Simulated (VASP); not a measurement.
# Cr (P6_3/mmc) in VASP: notebook, part 2 of 2

VASP 6.6.1. Earlier steps stand in the parts before.

### Step 5. Single point, PBEsol, collinear spin, ferromagnetic start

Contents of INCAR:

```
SYSTEM = Cr
ADDGRID = .FALSE.
ALGO = Normal
EDIFF = 1E-6
ENCUT = 350
GGA = PS
ISIF = 2
ISMEAR = 1
ISPIN = 2
LASPH = .TRUE.
LCHARG = .FALSE.
LMAXMIX = 4
LORBIT = 11
LREAL = .FALSE.
LWAVE = .FALSE.
MAGMOM = 3 3
NELM = 100
PREC = Accurate
SIGMA = 0.1
```

Contents of KPOINTS:

```
k-points
0
G
  10 10 6
  0 0 0
```

Contents of POSCAR:

```
Cr
1.0
    2.7140000000      0.0000000000      0.0000000000
   -1.3570000000      2.3503929459      0.0000000000
    0.0000000000      0.0000000000      4.4100000000
Cr
2
Direct
    0.6666666667      0.3333333333      0.7500000000
    0.3333333333      0.6666666667      0.2500000000
```

Potentials or basis: VASP PAW PBE potentials, release 64 (Cr_pv).

Run with:

```bash
> cat potpaw_PBE.64/Cr_pv/POTCAR > POTCAR
> mpirun -np 1 vasp_std > vasp.out
```

OUTCAR:

```text
SYSTEM = Cr
   EDIFF = 1E-6
   ENCUT = 350
   GGA = PS
   ISIF = 2
   ISMEAR = 1
   ISPIN = 2
   LASPH = .TRUE.
   LORBIT = 11
   LREAL = .FALSE.
   NELM = 100
   PREC = Accurate

 Found     56 irreducible k-points:

 Following reciprocal coordinates:
            Coordinates               Weight
  0.000000  0.000000  0.000000      1.000000
  0.100000  0.000000  0.000000      6.000000
  0.200000  0.000000  0.000000      6.000000
  0.300000 -0.000000  0.000000      6.000000
  0.400000  0.000000  0.000000      6.000000
  0.500000  0.000000  0.000000      3.000000
   k-points           NKPTS =     56   k-points in BZ     NKDIM =     56   number of bands    NBANDS=     19
   number of dos      NEDOS =    301   number of ions     NIONS =      2
   total plane-waves  NPLWV =   9072
   dimension x,y,z NGX =    18 NGY =   18 NGZ =   28
   dimension x,y,z NGXF=    36 NGYF=   36 NGZF=   56
   ions per type =               2
   NGX,Y,Z   is equivalent  to a cutoff of  11.03, 11.03, 10.56 a.u.
   NGXF,Y,Z  is equivalent  to a cutoff of  22.05, 22.05, 21.11 a.u.
 SYSTEM =  Cr
   PREC   = accura    normal or accurate (medium, high low for compatibility)
   ISTART =      0    job   : 0-new  1-cont  2-samecut
   ICHARG =      2    charge: 1-file 2-atom 10-const
   ISPIN  =      2    spin polarized calculation?
   LNONCOLLINEAR =      F non collinear calculations
   LSORBIT =      F    spin-orbit coupling
   LASPH  =      T    aspherical Exc in radial PAW
   ENCUT  =  350.0 eV  25.72 Ry    5.07 a.u.   4.14  4.14  6.73*2*pi/ulx,y,z
   NELM   =    100;   NELMIN=  2; NELMDL= -5     # of ELM steps
   EDIFF  = 0.1E-05   stopping-criterion for ELM
[... 8 lines left out ...]
   TEBEG  =    0.0;   TEEND  =   0.0 temperature during run
   PSTRESS=    0.0 pullay stress
   NELECT =      24.0000    total number of electrons
   NUPDOWN=      -1.0000    fix difference up-down
   EMIN   =  10.00;   EMAX   =-10.00  energy-range for DOS
   EFERMI =   0.00;   METHOD = LEGACY
   ISMEAR =     1;   SIGMA  =   0.10  broadening in eV -4-tet -1-fermi 0-gaus
   EFERMI_NEDOS =   21; number of points for ismear=-14 and -15
   IALGO  =     38    algorithm
   IMIX   =      4    mixing-type and parameters
     AMIX     =   0.40;   BMIX     =  1.00
     AMIX_MAG =   1.60;   BMIX_MAG =  1.00
  volume/ion in A,a.u.               =      14.07        94.92
  Fermi-wavevector in a.u.,A,eV,Ry     =   1.552681  2.934142 32.801180  2.410819
  Thomas-Fermi vector in A             =   2.657021
   LORBIT       =     11    0 simple, 1 ext, 2 COOP (PROOUT), +10 PAW based schemes
[... 20 lines left out ...]
  ---------------------------------------------------
  free energy    TOTEN  =       -18.91162455 eV

  energy without entropy =      -18.91356277  energy(sigma->0) =      -18.91227062

 E-fermi :   8.1242     XC(G=0): -12.6967

 val. band max:        8.1218924956   @ k =   0.0000   0.0000   0.0000
 cond. band min:       8.1270401918   @ k =   0.0000   0.0000   0.1667
 fundamental gap:      0.0051476963
 Fermi energy:         8.1242347533

 spin component 1

 k-point     1 :       0.0000    0.0000    0.0000
  band No.  band energies     occupation
      1     -35.1519      1.00000
      2     -34.8083      1.00000
      3     -34.8083      1.00000
      4     -34.7408      1.00000
      5     -34.7408      1.00000
      6     -34.6606      1.00000
[... 109 lines left out ...]
      6     -34.7770      1.00000
[... 11 lines left out ...]
     18      12.6555      0.00000
     19      15.0222      0.00000

 [... further k-points ...]

 spin component 2

 k-point     1 :       0.0000    0.0000    0.0000
  band No.  band energies     occupation
      1     -34.4426      1.00000
      2     -34.0136      1.00000
      3     -34.0136      1.00000
      4     -33.9450      1.00000
      5     -33.9450      1.00000
      6     -33.9415      1.00000
[... 109 lines left out ...]
      6     -34.0102      1.00000
[... 11 lines left out ...]
     18      13.1958      0.00000
     19      16.0966      0.00000

 [... further k-points ...]
[... 5 lines left out ...]
  --------------------------------------------------------------------------------------
  -------------------------------------------------------------------------------------
  Total       -6.0852923     -6.0852923     -5.1501277     -0.0000000      0.0000000      0.0000000
  in kB     -346.5796967   -346.5796968   -293.3186485     -0.0000000      0.0000000      0.0000000
  external PRESSURE =    -328.8260140 kB  Pullay stress =       0.0000000 kB

 VOLUME and BASIS-vectors are now :
 -----------------------------------------------------------------------------
  energy-cutoff  :      350.00
  volume of cell :       28.13
      direct lattice vectors                 reciprocal lattice vectors
     2.714000000  0.000000000  0.000000000     0.368459838  0.212730387  0.000000000
    -1.357000000  2.350392946  0.000000000     0.000000000  0.425460773  0.000000000
     0.000000000  0.000000000  4.410000000     0.000000000  0.000000000  0.226757370

 POSITION                                       TOTAL-FORCE (eV/Angst)
 -----------------------------------------------------------------------------------
      1.35700      0.78346      3.30750        -0.000000      0.000000      0.000000
     -0.00000      1.56693      1.10250         0.000000      0.000000      0.000000
 -----------------------------------------------------------------------------------
    total drift:                               -0.000000      0.000000     -0.000000

  FREE ENERGIE OF THE ION-ELECTRON SYSTEM (eV)
  ---------------------------------------------------
  free  energy   TOTEN  =       -18.9116245467 eV

  energy  without entropy=      -18.9135627735  energy(sigma->0) =      -18.91227062

 total charge

# of ion       s       p       d       tot
------------------------------------------
    1        0.376   6.282   4.049  10.707
    2        0.376   6.282   4.049  10.707
--------------------------------------------------
tot          0.752  12.565   8.097  21.414

 magnetization (x)

# of ion       s       p       d       tot
------------------------------------------
    1        0.001   0.020   0.751   0.771
    2        0.001   0.020   0.751   0.771
--------------------------------------------------
tot          0.001   0.039   1.502   1.543
```

OSZICAR:

```text
N       E                     dE             d eps       ncg     rms          rms(c)
DAV:   1     0.195661177415E+03    0.19566E+03   -0.12076E+04  4320   0.118E+03
DAV:   2    -0.149720507309E+02   -0.21063E+03   -0.20597E+03  4325   0.374E+02
DAV:   3    -0.212351580009E+02   -0.62631E+01   -0.61477E+01  4525   0.782E+01
DAV:   4    -0.213230181349E+02   -0.87860E-01   -0.87790E-01  5515   0.820E+00
DAV:   5    -0.213246961021E+02   -0.16780E-02   -0.16759E-02  4811   0.103E+00    0.194E+01
DAV:   6    -0.186990239519E+02    0.26257E+01   -0.17126E+01  4424   0.447E+01    0.551E+00
DAV:   7    -0.188947605530E+02   -0.19574E+00   -0.67340E-01  4667   0.747E+00    0.285E+00
DAV:   8    -0.189064377203E+02   -0.11677E-01   -0.28302E-02  5077   0.127E+00    0.112E+00
DAV:   9    -0.189080034551E+02   -0.15657E-02   -0.10539E-02  5312   0.816E-01    0.501E-01
DAV:  10    -0.189112201126E+02   -0.32167E-02   -0.71458E-03  4592   0.452E-01    0.207E-01
DAV:  11    -0.189116079832E+02   -0.38787E-03   -0.55972E-04  5043   0.227E-01    0.772E-02
DAV:  12    -0.189116271217E+02   -0.19139E-04   -0.57837E-05  6072   0.613E-02    0.320E-02
DAV:  13    -0.189116241614E+02    0.29602E-05   -0.13337E-05  4589   0.319E-02    0.127E-02
DAV:  14    -0.189116245467E+02   -0.38528E-06   -0.15507E-06  3044   0.112E-02
   1 F= -.18911625E+02 E0= -.18912271E+02  d E =0.193823E-02  mag=     1.6622
```

stdout:

```text
POSCAR found type information on POSCAR Cr
 POSCAR found :  1 types and       2 ions
 scaLAPACK will be used
 -----------------------------------------------------------------------------
|                                                                             |
|                                                                             |
|     You enforced a specific xc type in the INCAR file but a different       |
|     I HOPE YOU KNOW WHAT YOU ARE DOING!                                     |
|                                                                             |
 -----------------------------------------------------------------------------

 LDA part: xc-table for (Slater+PW92), standard interpolation
 POSCAR, INCAR and KPOINTS ok, starting setup
 FFT: planning ... GRIDC
 FFT: planning ... GRID_SOFT
 FFT: planning ... GRID
 WAVECAR not read
 entering main loop
```

These settings aren't checked as converged: the numbers below hold their error.

Results:

| Item | Value |
| --- | --- |
| Free energy | -18.9116 eV |
| Pressure | -32.9 GPa |
| Band gap on the k mesh | none (metal or under the smearing width) |
| Net moment | 1.66 μB per cell |
| Site moments | Cr +0.77 μB |
| Valence electrons inside the program's atomic spheres | Cr 10.71 |

Caveat: the pressure on the cell as given is tens of GPa; the PAW data sets were made with another functional, which shifts forces and pressure a little.

### Step 6. Single point, PBEsol, collinear spin, ferromagnetic start

INCAR, as its differences from that of step 5:

```diff
@@ -4,3 +4,3 @@
 EDIFF = 1E-6
-ENCUT = 350
+ENCUT = 250
 GGA = PS
```

Contents of KPOINTS:

```
k-points
0
G
  12 12 7
  0 0 0
```

POSCAR is that of step 5.

Potentials or basis: VASP PAW PBE potentials, release 64 (Cr_pv).

Run with:

```bash
> cat potpaw_PBE.64/Cr_pv/POTCAR > POTCAR
> mpirun -np 1 vasp_std > vasp.out
```

OUTCAR:

```text
SYSTEM = Cr
   EDIFF = 1E-6
   ENCUT = 250
   GGA = PS
   ISIF = 2
   ISMEAR = 1
   ISPIN = 2
   LASPH = .TRUE.
   LORBIT = 11
   LREAL = .FALSE.
   NELM = 100
   PREC = Accurate

 Found     76 irreducible k-points:

 Following reciprocal coordinates:
            Coordinates               Weight
  0.000000  0.000000  0.000000      1.000000
  0.083333 -0.000000  0.000000      6.000000
  0.166667 -0.000000  0.000000      6.000000
  0.250000 -0.000000  0.000000      6.000000
  0.333333 -0.000000  0.000000      6.000000
  0.416667  0.000000  0.000000      6.000000
   k-points           NKPTS =     76   k-points in BZ     NKDIM =     76   number of bands    NBANDS=     19
[... 357 lines left out ...]
 -----------------------------------------------------------------------------
  energy-cutoff  :      250.00
  volume of cell :       28.13
      direct lattice vectors                 reciprocal lattice vectors
     2.714000000  0.000000000  0.000000000     0.368459838  0.212730387  0.000000000
    -1.357000000  2.350392946  0.000000000     0.000000000  0.425460773  0.000000000
     0.000000000  0.000000000  4.410000000     0.000000000  0.000000000  0.226757370

 POSITION                                       TOTAL-FORCE (eV/Angst)
 -----------------------------------------------------------------------------------
      1.35700      0.78346      3.30750         0.000000      0.000000      0.000000
     -0.00000      1.56693      1.10250        -0.000000     -0.000000      0.000000
 -----------------------------------------------------------------------------------
    total drift:                               -0.000000      0.000000     -0.000000

  FREE ENERGIE OF THE ION-ELECTRON SYSTEM (eV)
  ---------------------------------------------------
  free  energy   TOTEN  =       -18.7731328615 eV

  energy  without entropy=      -18.7734521504  energy(sigma->0) =      -18.77323929

 total charge

# of ion       s       p       d       tot
------------------------------------------
    1        0.375   6.299   4.070  10.745
    2        0.375   6.299   4.070  10.745
--------------------------------------------------
tot          0.751  12.598   8.141  21.489

 magnetization (x)

# of ion       s       p       d       tot
------------------------------------------
    1        0.001   0.025   0.846   0.872
    2        0.001   0.025   0.846   0.872
--------------------------------------------------
tot          0.002   0.051   1.691   1.744
```

The run converged, but a check on its numbers failed (symmetry, net force, bounds or a known fault of this set-up), so they aren't taken as properties of the crystal.

Caveat: the cutoff lies under the usual one of these potentials, so the numbers hold a large basis-set error; the pressure on the cell as given is tens of GPa; the PAW data sets were made with another functional, which shifts forces and pressure a little.
